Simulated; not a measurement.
**WO₃: a line through an energy map**

How does the energy of WO3 (P4/nmm, No. 129; 8 atoms in the cell) vary with shift of W1 along [0 0 1], at c/a of the conventional cell at fixed volume = 0.837?

Computed with an electronic-structure code (DFT PBEsol, scalar-relativistic, plane waves, PAW, unless a step's input says otherwise).

17 further runs of the same task are left out: 17 set aside as unsound or not needed.

**1. The structure to begin with**

The structure is tetragonal, space group P4/nmm (No. 129). The conventional cell has a = 5.315 Å, b = 5.315 Å, c = 3.934 Å, α = 90.00°, β = 90.00°, γ = 90.00°. W (site symmetry 4mm) has 6 O at 1.75 to 2.18 Å as nearest neighbours. O (site symmetry 2/m) is surrounded by 2 W at 1.90 Å. Around O (site symmetry 4mm) lie 2 W at 1.75 to 2.18 Å.

Structure file:

```
W O
1.0
     5.31472    0.00000    0.00000
     0.00000    5.31472    0.00000
     0.00000    0.00000    3.93430
W O
2 6
Direct
  0.50000 0.00000 0.93526
  0.00000 0.50000 0.06474
  0.25000 0.75000 0.00000
  0.75000 0.75000 0.00000
  0.75000 0.25000 0.00000
  0.25000 0.25000 0.00000
  0.50000 0.00000 0.48954
  0.00000 0.50000 0.51046
```

It is the result of an earlier relaxation at this level (volume 13.89 Å³/atom; gap on the mesh: 0.58 eV).

**2. What is varied**

Atoms count from 1 in the order of the input.

The energy is mapped over a free internal coordinate and the cell.

- shift of W1 along [0 0 1], its symmetry partners moved as symmetry demands (measured in the relaxed cell): 7 values from −0.15 to 0.15 Å
- c/a of the conventional cell at fixed volume: 7 values from 0.644 to 0.837

Nothing else is relaxed (all other coordinates fixed). Energies count from the relaxed crystal. Points are written as (first, second).

**3. Grid point (−0.15 Å, 0.837)**

input.yaml reads:

```yaml
crystal:
  lattice:
    - [5.1025525112, 0.0, 0.0]
    - [0.0, 5.1025525112, 0.0]
    - [0.0, 0.0, 4.2682851756]
  atoms:
    - { symbol: W, position: [0.5, 0.0, 0.8971366338] }
    - { symbol: W, position: [0.0, 0.5, 0.1028633662] }
    - { symbol: O, position: [0.25, 0.75, 0.0] }
    - { symbol: O, position: [0.75, 0.75, 0.0] }
    - { symbol: O, position: [0.75, 0.25, 0.0] }
    - { symbol: O, position: [0.25, 0.25, 0.0] }
    - { symbol: O, position: [0.5, 0.0, 0.4895444443] }
    - { symbol: O, position: [0.0, 0.5, 0.5104555557] }
basis:
  ecutwfc: 520.0
kpoints:
  mp_grid: { grid: [6, 6, 8] }
hamiltonian:
  xc: pbesol
  pseudopotentials: { kind: paw, paw: { folder: soft_1 } }
scf:
  occupations: { method: gaussian, width: 0.05 }
output:
  forces: true
  stress: true
  eigenvalues: true
```

The run is started by

```console
$ dft run input.yaml --threads 2 --pin off --max-ram 4096MiB --backend cpu --events-out ev --progress --plain --runs-dir out
```

Output (excerpt; [...] marks lines left out):

```text
Warning: <dir> the record states the generating functional pbe (its physics header spells it `PBE`), which answers neither for hamiltonian.xc's functional nor for the pbesol family's — results may be inconsistent (PPs are generated against a specific XC)
[...]
Warning: RAYON_NUM_THREADS=2 ignored (pool sized by the plan → 2); use --threads N
[...]
Pseudopotentials: kind: paw
Pseudopotential: W, paw, valence charge 14, recommended cutoff 420 eV (normal), <dir>
Pseudopotential: O, paw, valence charge 6, recommended cutoff 420 eV (normal), <dir>
Functional definition: PBEsol
[...]
Crystal: 8 atoms, lattice volume = 111.129 Å³
Basis set: ecut = 520 eV, 2995 PW (Γ), exchange–correlation on 80×80×64 points (8 copies of the dense FFT grid, shifted against one another)
[...]
SCF converged after 10 iterations
Free energy (F): -23882.044373 eV
[...]
E sigma→0 (E₀):  -23882.044373 eV
Fermi energy:    6.272050 eV
[...]
--- Forces (eV/Å), atoms counted from 1 ---
  atom   1  W      0.00000000     0.00000000    -0.77001518
  atom   2  W      0.00000000     0.00000000     0.77001518
  atom   3  O      0.00000000     0.00000000     0.00000000
  atom   4  O      0.00000000    -0.00000000     0.00000000
  atom   5  O      0.00000000    -0.00000000    -0.00000000
  atom   6  O      0.00000000    -0.00000000    -0.00000000
  atom   7  O      0.00000000     0.00000000     0.72827948
  atom   8  O      0.00000000     0.00000000    -0.72827948
[...]
--- Stress (GPa, compression-positive) ---
       13.234146       0.000000       0.000000
        0.000000      13.234146       0.000000
        0.000000       0.000000      -5.185692
  P = ⅓ Tr σ = 7.0942 GPa (70.942 kbar)
--- Band table (eV; the first three rows and the last of 50) ---
[...]
```

It took 21 s on 2 threads of Arm Neoverse N1, shared host; peak memory 0.52 GiB.

That is 60 meV/atom from the zero.

**4. The run at (−0.10 Å, 0.837)**

Changes to input.yaml since step 3:

```diff
@@ -6,4 +6,4 @@
   atoms:
-    - { symbol: W, position: [0.5, 0.0, 0.8971366338] }
-    - { symbol: W, position: [0.0, 0.5, 0.1028633662] }
+    - { symbol: W, position: [0.5, 0.0, 0.9098453785] }
+    - { symbol: W, position: [0.0, 0.5, 0.0901546215] }
     - { symbol: O, position: [0.25, 0.75, 0.0] }
```

The run is started by

```console
$ dft run input.yaml --threads 2 --pin off --max-ram 4096MiB --backend cpu --events-out ev --progress --plain --runs-dir out
```

Output (excerpt; [...] marks lines left out):

```text
[...]
SCF converged after 10 iterations
Free energy (F): -23881.821013 eV
[...]
E sigma→0 (E₀):  -23881.821013 eV
Fermi energy:    6.155310 eV
[...]
--- Forces (eV/Å), atoms counted from 1 ---
  atom   1  W      0.00000000     0.00000000    -3.19234201
  atom   2  W      0.00000000     0.00000000     3.19234201
  atom   3  O      0.00000000     0.00000000     0.00000000
[...]
  atom   5  O      0.00000000     0.00000000    -0.00000000
  atom   6  O      0.00000000     0.00000000     0.00000000
  atom   7  O      0.00000000     0.00000000     2.32134172
  atom   8  O      0.00000000     0.00000000    -2.32134172
[...]
--- Stress (GPa, compression-positive) ---
       17.542547       0.000000       0.000000
        0.000000      17.542547       0.000000
        0.000000       0.000000     -16.025927
  P = ⅓ Tr σ = 6.3531 GPa (63.531 kbar)
--- Band table (eV; the first three rows and the last of 50) ---
[...]
```

Run time: 19 s. Hardware: 2 threads of Arm Neoverse N1, shared host; peak memory 0.51 GiB.

Energy on the map's scale: 88 meV/atom.

**5. Point (−0.05 Å, 0.837)**

Changes to input.yaml since step 4:

```diff
@@ -6,4 +6,4 @@
   atoms:
-    - { symbol: W, position: [0.5, 0.0, 0.9098453785] }
-    - { symbol: W, position: [0.0, 0.5, 0.0901546215] }
+    - { symbol: W, position: [0.5, 0.0, 0.9225541233] }
+    - { symbol: W, position: [0.0, 0.5, 0.0774458767] }
     - { symbol: O, position: [0.25, 0.75, 0.0] }
```

The run is started by

```console
$ dft run input.yaml --threads 2 --pin off --max-ram 4096MiB --backend cpu --events-out ev --progress --plain --runs-dir out
```

Output (excerpt; [...] marks lines left out):

```text
Warning: <dir> the record states the generating functional pbe (its physics header spells it `PBE`), which answers neither for hamiltonian.xc's functional nor for the pbesol family's — results may be inconsistent (PPs are generated against a specific XC)
[...]
Warning: RAYON_NUM_THREADS=2 ignored (pool sized by the plan → 2); use --threads N
[...]
[... 4 set-up lines as earlier in the session ...]
[...]
  atom   2  W      0.00000000     0.00000000     4.72679913
  atom   3  O      0.00000000     0.00000000     0.00000000
  atom   4  O      0.00000000    -0.00000000    -0.00000000
  atom   5  O      0.00000000     0.00000000     0.00000000
  atom   6  O      0.00000000    -0.00000000    -0.00000000
  atom   7  O      0.00000000     0.00000000     3.24465152
  atom   8  O      0.00000000     0.00000000    -3.24465152
[...]
--- Stress (GPa, compression-positive) ---
       21.896169       0.000000       0.000000
        0.000000      21.896169       0.000000
        0.000000       0.000000     -24.751761
  P = ⅓ Tr σ = 6.3469 GPa (63.469 kbar)
--- Band table (eV; the first three rows and the last of 50) ---
[...]
```

Run time: 18 s. Hardware: 2 threads of Arm Neoverse N1, shared host; peak memory 0.51 GiB.

That is 143 meV/atom from the zero.

**6. Grid point (0.00 Å, 0.837)**

Changes to input.yaml since step 5:

```diff
@@ -6,4 +6,4 @@
   atoms:
-    - { symbol: W, position: [0.5, 0.0, 0.9225541233] }
-    - { symbol: W, position: [0.0, 0.5, 0.0774458767] }
+    - { symbol: W, position: [0.5, 0.0, 0.935262868] }
+    - { symbol: W, position: [0.0, 0.5, 0.064737132] }
     - { symbol: O, position: [0.25, 0.75, 0.0] }
```

The run is started by

```console
$ dft run input.yaml --threads 2 --pin off --max-ram 4096MiB --backend cpu --events-out ev --progress --plain --runs-dir out
```

Output (excerpt; [...] marks lines left out):

```text
[...]
SCF converged after 9 iterations
Free energy (F): -23880.824936 eV
[...]
E sigma→0 (E₀):  -23880.824936 eV
Fermi energy:    6.016968 eV
[...]
--- Forces (eV/Å), atoms counted from 1 ---
  atom   1  W      0.00000000     0.00000000    -5.44371903
  atom   2  W      0.00000000     0.00000000     5.44371903
  atom   3  O      0.00000000     0.00000000     0.00000000
  atom   4  O      0.00000000     0.00000000     0.00000000
  atom   5  O      0.00000000     0.00000000     0.00000000
  atom   6  O      0.00000000     0.00000000     0.00000000
  atom   7  O      0.00000000     0.00000000     3.60928413
  atom   8  O      0.00000000     0.00000000    -3.60928413
[...]
--- Stress (GPa, compression-positive) ---
       26.102699       0.000000       0.000000
        0.000000      26.102699       0.000000
        0.000000       0.000000     -31.648674
  P = ⅓ Tr σ = 6.8522 GPa (68.522 kbar)
--- Band table (eV; the first three rows and the last of 50) ---
[...]
```

Run time: 18 s. Hardware: 2 threads of Arm Neoverse N1, shared host; peak memory 0.52 GiB.

That is 213 meV/atom from the zero.

**7. Variant: xc revpbe, ecutwfc left out**

Changes to input.yaml since step 6:

```diff
@@ -14,4 +14,2 @@
     - { symbol: O, position: [0.0, 0.5, 0.5104555557] }
-basis:
-  ecutwfc: 520.0
 kpoints:
@@ -19,3 +17,3 @@
 hamiltonian:
-  xc: pbesol
+  xc: revpbe
   pseudopotentials: { kind: paw, paw: { folder: soft_1 } }
@@ -25,3 +23,3 @@
   forces: true
+  eigenvalues: true
   stress: true
-  eigenvalues: true
```

The run is started by

```console
$ dft run input.yaml --threads 2 --pin off --max-ram 4096MiB --backend cpu --events-out ev --progress --plain --runs-dir out
```

Output:

```text
Warning: RAYON_NUM_THREADS=2 ignored (pool sized by the plan → 2); use --threads N
Engine: dft, aarch64-unknown-linux-gnu
[... 3 set-up lines as earlier in the session ...]
Functional definition: revPBE
  parameter kappa = 1.245
  parameter beta = 0.06672455060314922
  exchange = pbe_x(kappa = kappa, mu = beta*pi^2/3)
  correlation = pbe_c(beta = beta)
Crystal: 8 atoms, lattice volume = 111.129 Å³
Basis set: ecut = 420 eV, 2143 PW (Γ), exchange–correlation on 72×72×60 points (8 copies of the dense FFT grid, shifted against one another)
Bands: 40, of which v1, the nominal top of the filled ones, is band 32 counted from 1 (31 counted from 0)
Symmetry: 16 space group operations
Space group: P4/nmm (ITA 129), of the structure as read, at distance tolerance 4.8e-5 Å
k-points: 50 of 288
Non-local potential: W, projectors of the file, l = 0: 3, l = 1: 2, l = 2: 2, l = 3: 1
Non-local potential: O, projectors of the file, l = 0: 2, l = 1: 2, l = 2: 1
PAW form: soft (Blöchl's): semilocal exchange-correlation on the pseudo side does not see the compensation charge
PAW frozen core: W, regenerated for the run's functional, and the local potential with it (the file was generated under x = pbe(κ = 0.804, μ = 0.2195149727645171), c = pbe(β = 0.06672455060314922))
PAW frozen core: O, regenerated for the run's functional, and the local potential with it (the file was generated under x = pbe(κ = 0.804, μ = 0.2195149727645171), c = pbe(β = 0.06672455060314922))
PAW one-centre angular grid: W, 590 points (default); XC on 64 Gauss nodes
PAW one-centre angular grid: O, 110 points (default); XC on 64 Gauss nodes
Initial density: superposition of atomic densities (chi_scale 0.1, normalization cell, long waves kept (reshape's long-wave potential 0.01 eV rms))
Initial wavefunctions: pseudopotential atomic-orbital guess
Functional: x = revpbe(κ = 1.245, μ = 0.2195149727645171), c = pbe(β = 0.06672455060314922)
SCF iter   1: F=—  HF=-24207.054079 eV  |F-HF|=—  |Δ(HF+E_count)|=         —  Δρ=1.32e-1  dr2=1.86e1  ethr=3.10e-3  ⟨swp⟩=5.8  Hψ=7370  notcnv=0  defer=4
preconditioner: auto → Resta (q_TF=auto, 2.489 Å⁻¹)  ε∞=4.7  [insulator: Δε(μ)=2.404 eV  Ē_g=12.662 eV  σ=0.050 eV  W_gap=1.00  n_scr=30 (ndim 8)  ℏωp=24.4 eV  f_vac=0.119  D(μ)=0.00/eV (n_scr^D=0)  ε∞_Penn≈4.7]
SCF iter   2: F=—  HF=-24203.459369 eV  |F-HF|=—  |Δ(HF+E_count)|=    3.59e0  Δρ=5.99e-2  dr2=2.79e0  ethr=3.10e-3  ⟨swp⟩=3.0  Hψ=4212  notcnv=0  defer=120
preconditioner: auto → LDOS  [metal: Δε(μ)=0.016 eV  Ē_g=11.184 eV  σ=0.050 eV  W_gap=0.17  n_scr=30 (ndim 8)  ℏωp=24.4 eV  f_vac=0.138  D(μ)=1.85/eV (n_scr^D=6)  β→1.0]
SCF iter   3: F=—  HF=-24203.179730 eV  |F-HF|=—  |Δ(HF+E_count)|=   2.80e-1  Δρ=1.69e-2  dr2=3.44e-1  ethr=3.10e-3  ⟨swp⟩=2.3  Hψ=3322  notcnv=0  defer=118
SCF iter   4: F=—  HF=-24203.162079 eV  |F-HF|=—  |Δ(HF+E_count)|=   1.77e-2  Δρ=6.19e-3  dr2=5.04e-2  ethr=5.38e-4  ⟨swp⟩=2.2  Hψ=3201  notcnv=0  defer=75
automatic band count: iteration 4 solves 39 bands in place of 40: the levels show a gap, and the empty bands left out lie too high to hold charge; the band table lists the bands solved (type scf.n_extra_bands for more)
SCF iter   5: F=—  HF=-24203.154219 eV  |F-HF|=—  |Δ(HF+E_count)|=   7.86e-3  Δρ=1.28e-3  dr2=2.83e-3  ethr=7.88e-5  ⟨swp⟩=2.2  Hψ=2886  notcnv=0  defer=75
SCF iter   6: F=—  HF=-24203.153882 eV  |F-HF|=—  |Δ(HF+E_count)|=   3.37e-4  Δρ=4.45e-4  dr2=2.14e-4  ethr=4.42e-6  ⟨swp⟩=2.3  Hψ=3531  notcnv=0  defer=75
SCF iter   7: F=—  HF=-24203.153936 eV  |F-HF|=—  |Δ(HF+E_count)|=   5.42e-5  Δρ=5.76e-5  dr2=2.72e-6  ethr=3.35e-7  ⟨swp⟩=2.1  Hψ=2561  notcnv=0  defer=28
automatic band count: iteration 7 solves 38 bands in place of 39: the levels show a gap, and the empty bands left out lie too high to hold charge; the band table lists the bands solved (type scf.n_extra_bands for more)
SCF iter   8: F=—  HF=-24203.153589 eV  |F-HF|=—  |Δ(HF+E_count)|=   3.46e-4  Δρ=1.79e-5  dr2=2.30e-7  ethr=4.26e-9  ⟨swp⟩=2.0  Hψ=3439  notcnv=0  defer=28
SCF iter   9: F=-24203.153589 eV  HF=-24203.153590 eV  |F-HF|=4.16e-9  |Δ(HF+E_count)|=   1.10e-7  Δρ=5.75e-6  dr2=2.63e-8  ethr=1.56e-10  ⟨swp⟩=6.0  Hψ=6934  notcnv=0
SCF 1 converged in 9 iterations: F = -24203.153589 eV  dr2 = 2.63e-8
SCF converged after 9 iterations
Free energy (F): -24203.153589 eV
Harris-Foulkes:  -24203.153590 eV  (|F-HF|=4.16e-9)
Internal energy: -24203.153589 eV  (E = F + TS)
E sigma→0 (E₀):  -24203.153589 eV
Fermi energy:    6.299724 eV
--- Per-component energies (eV) ---
  E_band       = -706.685129
  E_kinetic    = 1846.888785
  E_local      = -5429.329935  (includes V_loc(G=0)·N_el)
  E_nonlocal   = 260.705065
  E_hartree    = 2099.823973
  E_xc         = -961.184841
  E_vxc        = -1002.813535  (∫ρ·V_xc dr)
  E_paw        = -18156.431223  (= ΣΔE_a)
  E_vpaw       = -581.782098  (= ΣTr[D̂ρ^β])
  E_aug_tail   = 0.004850  (compensation charges beyond the density's cutoff)
  E_ewald      = -3863.512399
  E_core_change = -0.117864  (= ΣΔE_core)
  E_smearing   = -0.000000  (= −TS)
  E_closure    = 0.000000  (closes the sum)
  Σ components = -24203.153589   (vs F -24203.153589, Δ=0.00e0)
--- Forces (eV/Å), atoms counted from 1 ---
  atom   1  W      0.00000000     0.00000000    -5.57737235
  atom   2  W      0.00000000     0.00000000     5.57737235
  atom   3  O     -0.00000000     0.00000000     0.00000000
  atom   4  O      0.00000000     0.00000000     0.00000000
  atom   5  O      0.00000000     0.00000000     0.00000000
  atom   6  O      0.00000000     0.00000000     0.00000000
  atom   7  O      0.00000000     0.00000000     3.51732525
  atom   8  O      0.00000000     0.00000000    -3.51732525
  max |Σ_I F_I| component: 8.88e-16 eV/Å
--- Stress (GPa, compression-positive) ---
       34.196839       0.000000       0.000000
        0.000000      34.196839       0.000000
        0.000000       0.000000     -24.918209
  P = ⅓ Tr σ = 14.4918 GPa (144.918 kbar)
--- Band table (eV; the first three rows and the last of 50) ---
  k-point 0: bands = ["-68.6088", "-68.6075", "-33.1003", "-33.1003", "-32.9869", "-32.9869", "-32.7020", "-32.6932", "-13.1294", "-12.5127", "-10.8139", "-10.8139", "-10.3625", "-10.3281", "-2.0813", "-1.3908", "-0.5371", "1.3014", "1.3014", "2.4368", "3.2377", "3.2377", "4.1197", "4.3146", "4.4209", "4.4209", "4.5403", "4.5403", "4.6529", "5.3507", "5.3507", "5.7893", "6.6598", "7.7081", "7.7081", "9.8626", "11.5230", "11.5534"]
  k-point 1: bands = ["-68.6088", "-68.6075", "-33.1002", "-33.1002", "-32.9868", "-32.9868", "-32.7041", "-32.6953", "-13.1217", "-12.5119", "-10.8130", "-10.8130", "-10.3009", "-10.2538", "-2.0815", "-1.3906", "-0.5324", "1.1978", "1.1978", "2.2261", "3.2072", "3.2072", "3.5654", "4.3008", "4.3082", "4.4499", "4.4499", "4.5681", "4.5681", "5.3120", "5.3120", "5.7895", "6.6592", "7.9756", "7.9756", "10.6057", "11.5733", "11.5733"]
  k-point 2: bands = ["-68.6088", "-68.6075", "-33.0999", "-33.0999", "-32.9866", "-32.9866", "-32.7092", "-32.7002", "-13.1038", "-12.5102", "-10.8109", "-10.8109", "-10.1426", "-10.0684", "-2.0818", "-1.3899", "-0.5211", "0.9741", "0.9741", "1.6497", "2.4389", "3.1665", "3.1665", "3.8476", "4.2682", "4.3479", "4.3479", "4.5621", "4.5621", "5.4990", "5.4990", "5.7902", "6.6575", "8.5341", "8.5341", "11.6378", "11.6378", "12.0503"]
  k-point 49: bands = ["-68.6082", "-68.6082", "-33.1079", "-33.1079", "-32.9788", "-32.9788", "-32.7117", "-32.7117", "-12.7568", "-12.7568", "-10.8623", "-10.8623", "-9.8387", "-9.8387", "-1.7790", "-1.7790", "0.6736", "0.6736", "0.9949", "0.9949", "1.7478", "1.7478", "3.4115", "3.4115", "3.6355", "3.6355", "3.8886", "3.8886", "4.1969", "4.1969", "5.8937", "5.8937", "9.2401", "9.2401", "10.6189", "10.6189", "11.7808", "11.7808"]
```

Run time: 14 s. Hardware: 2 threads of Arm Neoverse N1, shared host; peak memory 0.46 GiB.

```
    run     ending   energy change  pressure (GPa)  gap (eV)  force (eV/Å)  cycles  time
 step 6  converged               -             6.9      0.61          5.44       9  18 s
variant  converged  not comparable            14.5      0.71          5.58       9  14 s
```

Total energies don't compare across a change of functional; the pressure goes from 6.9 to 14.5 GPa, the gap on the mesh goes from 0.61 to 0.71 eV and the largest force goes from 5.44 to 5.58 eV/Å. The cutoff changed too.

**8. Point (0.05 Å, 0.837)**

Changes to input.yaml since step 6:

```diff
@@ -6,4 +6,4 @@
   atoms:
-    - { symbol: W, position: [0.5, 0.0, 0.935262868] }
-    - { symbol: W, position: [0.0, 0.5, 0.064737132] }
+    - { symbol: W, position: [0.5, 0.0, 0.9479716127] }
+    - { symbol: W, position: [0.0, 0.5, 0.0520283873] }
     - { symbol: O, position: [0.25, 0.75, 0.0] }
```

The run is started by

```console
$ dft run input.yaml --threads 2 --pin off --max-ram 4096MiB --backend cpu --events-out ev --progress --plain --runs-dir out
```

Output (excerpt; [...] marks lines left out):

```text
Warning: <dir> the record states the generating functional pbe (its physics header spells it `PBE`), which answers neither for hamiltonian.xc's functional nor for the pbesol family's — results may be inconsistent (PPs are generated against a specific XC)
[...]
Warning: RAYON_NUM_THREADS=2 ignored (pool sized by the plan → 2); use --threads N
[...]
[... 4 set-up lines as earlier in the session ...]
[...]
  atom   2  W      0.00000000     0.00000000     5.39313696
  atom   3  O      0.00000000     0.00000000    -0.00000000
  atom   4  O      0.00000000     0.00000000     0.00000000
  atom   5  O      0.00000000    -0.00000000     0.00000000
  atom   6  O      0.00000000    -0.00000000     0.00000000
  atom   7  O      0.00000000     0.00000000     3.49692551
  atom   8  O      0.00000000     0.00000000    -3.49692551
[...]
--- Stress (GPa, compression-positive) ---
       29.957845       0.000000       0.000000
        0.000000      29.957845       0.000000
        0.000000       0.000000     -36.916699
  P = ⅓ Tr σ = 7.6663 GPa (76.663 kbar)
--- Band table (eV; the first three rows and the last of 50) ---
[...]
```

Run time: 18 s. Hardware: 2 threads of Arm Neoverse N1, shared host; peak memory 0.52 GiB.

That is 287 meV/atom from the zero.

(Part 1 of 3 ends here.)
